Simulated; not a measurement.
A run of the program:

The input input.yaml:

```yaml
crystal:
  lattice:
    - [0.0, 3.018, 3.018]
    - [3.018, 0.0, 3.018]
    - [3.018, 3.018, 0.0]
  atoms:
    - { symbol: In, position: [0.0, 0.0, 0.0] }
    - { symbol: As, position: [0.75, 0.75, 0.75] }
kpoints:
  mp_grid: { grid: [8, 8, 8] }
  band_path:
    path:
      - [0.0, 0.0, 0.0]
      - [0.5, 0.0, 0.5]
      - [0.5, 0.25, 0.75]
      - [0.375, 0.375, 0.75]
      - [0.0, 0.0, 0.0]
      - [0.5, 0.5, 0.5]
      - [0.625, 0.25, 0.625]
      - [0.5, 0.25, 0.75]
    npoints: 12
scf:
  occupations: { method: fermi_dirac, width: 0.05 }
hamiltonian:
  xc: r2scan
  pseudopotentials: { kind: all_electron, lapw: { basis_error: 0.001 } }
output:
  forces: true
  stress: true
  eigenvalues: true
```

Potentials or basis: all-electron LAPW, scalar-relativistic.

Run with:

```bash
$ dft run input.yaml --threads 1 --pin off --max-ram 3072MiB --backend cpu --events-out ev --progress --plain --runs-dir out
```

Hardware: 1 thread of Intel(R) Xeon(R) Processor @ 2.50GHz (Skylake/Cascade Lake), on a shared host.

Q: How long does it take, and how much memory?

A: Run time: 68 s on 1 thread of Intel(R) Xeon(R) Processor @ 2.50GHz (Skylake/Cascade Lake), with other jobs on the host, peak memory 0.38 GiB. Counts: scf iterations 7, plane waves 609, k points 29, bands 27.
